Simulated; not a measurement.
Start of a relaxation, 1 propane a cell, flat, over a bridge Al-P site (AlP, F-43m (No. 216), (1 1 1) face):

```xyz
35
Lattice="7.7878 0.0000 0.0000 -3.8939 6.7444 0.0000 0.0000 0.0000 26.9657" Properties=species:S:1:pos:R:3 pbc="T T T"
P     3.8939    0.0000    8.0000
P     1.9469    3.3722    8.0000
P     0.0000    0.0000    8.0000
P    -1.9469    3.3722    8.0000
Al   -1.9469    5.6204    8.7948
Al    0.0000    2.2481    8.7948
Al    1.9469    5.6204    8.7948
Al    3.8939    2.2481    8.7948
P     1.9469    5.6204   11.1794
P     3.8939    2.2481   11.1794
P    -1.9469    5.6204   11.1794
P     0.0000    2.2481   11.1794
Al    0.0000    4.4963   11.8743
Al    1.9469    1.1241   11.8743
Al    3.8939    4.4963   11.8743
Al    5.8408    1.1241   11.8743
P     3.8939    4.4963   14.3911
P     5.8408    1.1241   14.3911
P     0.0000    4.4963   14.3911
P     1.9469    1.1241   14.3911
Al    1.9469    3.3722   14.9814
Al    3.8939    0.0000   14.9814
Al   -1.9469    3.3722   14.9814
Al    0.0000    0.0000   14.9814
C     2.9310    7.9491   18.1975
C     4.1658    8.8449   18.1975
C     5.4491    8.0198   18.1975
H     2.0159    8.5780   18.1975
H     2.9204    7.3065   17.2914
H     2.9204    7.3065   19.1036
H     4.1476    9.4947   19.0990
H     4.1476    9.4947   17.2961
H     6.3274    8.6991   18.1975
H     5.4957    7.3788   19.1036
H     5.4957    7.3788   17.2914
```

All numbers below come from DFT PBE, scalar-relativistic, plane waves, PAW. Cutoff 420 eV; k points 2×2×1 on the computed 35-atom cell (Γ-centred); Gaussian smearing, width 0.05 eV; no spin polarisation. The cell repeats along c with a dipole correction in the vacuum.

Atoms 1, 2, 3, 4, 5, 6, 7, 8, 9, 10, 11, 12 (counted from 1) are held. The cell is fixed. Force threshold 0.04 eV/Å.

(1) Where does it end?

The end is the local minimum or symmetric point that this start leads to. Slab atoms move by up to 1.1 Å, so the face has restacked or been rebuilt, and the fall in energy includes that. The slab is only 7.2 Å thick, so the energy isn't converged with thickness.

Answers

(1) The energy falls by 1.267 eV in 21 steps, to:

```
CELL_PARAMETERS angstrom
7.78779 0.00000 0.00000
-3.89390 6.74443 0.00000
0.00000 0.00000 26.96574
ATOMIC_POSITIONS crystal
P 0.50000 0.00000 0.29667
P 0.50000 0.50000 0.29667
P 0.00000 0.00000 0.29667
P 0.00000 0.50000 0.29667
Al 0.16667 0.83333 0.32615
Al 0.16667 0.33333 0.32615
Al 0.66667 0.83333 0.32615
Al 0.66667 0.33333 0.32615
P 0.66667 0.83333 0.41458
P 0.66667 0.33333 0.41458
P 0.16667 0.83333 0.41458
P 0.16667 0.33333 0.41458
Al 0.33337 0.66664 0.44162
Al 0.33340 0.16663 0.44152
Al 0.83327 0.66663 0.44161
Al 0.83320 0.16658 0.44162
P 0.83330 0.66651 0.53593
P 0.83338 0.16639 0.53590
P 0.33324 0.66656 0.53602
P 0.33324 0.16641 0.53572
Al 0.49995 0.50001 0.51388
Al 0.50011 0.99985 0.51379
Al 0.99989 0.49976 0.51381
Al 0.99986 0.99976 0.51369
C 0.96096 0.16931 0.69446
C 0.18625 0.30287 0.69345
C 0.29637 0.18702 0.69774
H 0.88456 0.25529 0.69146
H 0.90960 0.06261 0.66360
H 0.91190 0.08350 0.72910
H 0.23249 0.41167 0.72383
H 0.23051 0.39004 0.65889
H 0.45796 0.28562 0.69689
H 0.25902 0.10237 0.73257
H 0.25696 0.08054 0.66709
```

Cost: 1 run of about 12 core-minutes, on Intel Xeon Platinum 8488C (Sapphire Rapids) (shared hosts).